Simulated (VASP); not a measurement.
Write the native input for VASP 6.6.1 that does the following.

```yaml
Task: single point
Functional: PBE
Potentials_or_basis: VASP PAW PBE potentials, release 64 (Ta_pv, Ru_pv)
Cutoff: 520 eV
k_mesh: 16 × 16 × 14
Occupations: gaussian, width 0.15 eV
Spin: no spin polarisation
Dipole_correction: no
Further_INCAR_settings: ALGO = Fast; EDIFF = 1e-06; NBANDS = 20
```

The structure of TaRu lies in POSCAR:

```
TaRu
1.0
    3.0530000000      0.0000000000      0.0000000000
    0.0000000000      3.0530000000      0.0000000000
    0.0000000000      0.0000000000      3.3890000000
Ta Ru
1 1
Direct
    0.5000000000      0.5000000000      0.5000000000
    0.0000000000      0.0000000000      0.0000000000
```

These files were run (other wordings do the same):

INCAR

```
SYSTEM = TaRu
PREC = Accurate
ENCUT = 520
EDIFF = 1E-6
ISMEAR = 0
SIGMA = 0.15
LREAL = .FALSE.
LASPH = .TRUE.
NELM = 100
ALGO = Fast
ISIF = 2
LWAVE = .FALSE.
LCHARG = .TRUE.
GGA = PE
LELF = .TRUE.
LVHAR = .TRUE.
NBANDS = 20
```

KPOINTS

```
Automatic mesh
0
G
  16 16 14
  0 0 0
```

Potentials or basis: VASP PAW PBE potentials, release 64 (Ta_pv, Ru_pv).

Command:

```sh
$ cat potpaw_PBE.64/Ta_pv/POTCAR potpaw_PBE.64/Ru_pv/POTCAR > POTCAR
$ mpirun -np 1 vasp_std > vasp.out
```

Results of the run:

```
Pressure               : 3.3 GPa
Band gap on the k mesh : none (metal or under the smearing width)
```

Wall time 96 s on 1 thread of Intel(R) Xeon(R) Platinum 8488C (Sapphire Rapids) (shared host), peak memory 0.32 GiB.
